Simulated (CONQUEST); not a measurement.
Cu3Sn:

```
Sn Cu
1.0
     4.32000    0.00000    0.00000
     0.00000    4.74000    0.00000
     0.00000    0.00000    5.49000
Sn Cu
2 6
Direct
  0.50000 0.33300 0.50000
  0.00000 0.66700 0.00000
  0.50000 0.83300 0.75000
  0.50000 0.83300 0.25000
  0.00000 0.16700 0.25000
  0.00000 0.16700 0.75000
  0.00000 0.66700 0.50000
  0.50000 0.33300 0.00000
```

```yaml
Program: CONQUEST 1.3
Task: single point
Functional: PBE
Potentials_or_basis: PseudoDojo NC PBE, DZP, grid cutoff 150 Ha
k_mesh: 6 × 6 × 5
Occupations: fermi-dirac, width 0.05 eV
Spin: no spin polarisation
```

On this cell: pressure 6.0 GPa; largest force 0.591 eV/Å; band gap on the k mesh none (metal or under the smearing width).

The same run follows on a disturbed copy (atoms moved at random, drawn with an rms of 0.05 Å):

```xyz
8
Lattice="4.3200 0.0000 0.0000 0.0000 4.7400 0.0000 0.0000 0.0000 5.4900" Properties=species:S:1:pos:R:3 pbc="T T T"
Sn    2.1343    1.5873    2.7230
Sn    0.0330    3.1601    0.0843
Cu    2.1266    3.9890    4.0828
Cu    2.1520    3.9544    1.3827
Cu    0.0248    0.8047    1.3396
Cu    4.3057    0.7723    4.0617
Cu    0.0397    3.1621    2.7403
Cu    2.1957    1.6002    5.4872
```

Problem. What changes?

Solution. The energy (extrapolated to zero smearing) moves by +10.6 meV/atom; pressure 6.6 GPa; largest force 1.144 eV/Å; band gap on the k mesh none (metal or under the smearing width).

Forces on the atoms (eV/Å):
```
Sn   0.490 -0.243  0.237
Sn  -0.356  0.391 -1.014
Cu   0.258  0.108  0.174
Cu   0.284  0.473  0.061
Cu  -0.208 -0.466  0.011
Cu  -0.101 -0.258  0.292
Cu  -0.380  0.625  0.381
Cu   0.000 -0.651 -0.160
```

Stress tensor (GPa, compression positive):
```
 7.13  0.05  0.21
 0.05  6.12 -0.05
 0.21 -0.05  6.61
```

Caveats: the basis of atomic orbitals isn't converged, which shifts pressures, moduli and gaps.

Of two timed runs behind this (PBE single point), the shorter needed 4.6 min of wall time and the longer 5.4 min, on one thread of AMD EPYC 7B13 (Zen 3). Launch command: `OMP_NUM_THREADS=1 Conquest`. The hosts were shared, so the times are rough.
